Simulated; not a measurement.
A run of the program is set up as follows.

The input input.yaml:

```yaml
crystal:
  lattice:
    - [3.184, 0.0, 0.0]
    - [0.0, 3.184, 0.0]
    - [0.0, 0.0, 3.184]
  atoms:
    - { symbol: Ru, position: [0.5, 0.5, 0.5] }
    - { symbol: Nb, position: [0.0, 0.0, 0.0] }
hamiltonian:
  xc: pbe
  pseudopotentials: { kind: paw }
kpoints:
  mp_grid: { grid: [8, 8, 8] }
scf:
  occupations: { method: gaussian, width: 0.018 }
output:
  forces: true
  stress: true
  eigenvalues: true
```

Potentials or basis: built-in PAW.

Run with:

```console
$ dft run input.yaml --threads 2 --pin off --max-ram 5632MiB --backend cpu --events-out ev --progress --plain --runs-dir out
```

Task: Predict the band gap on the k mesh.

Result: None (metal or under the smearing width).

Task: Estimate the pressure.

Result: -2.2 GPa.

Run time: the PBE single point behind this (2 atoms in its input) needed 0.71 s of wall time on 2 threads of Arm Neoverse V2, with a peak memory of 0.29 GiB. The host was shared, so the time is rough. The program was a development build.
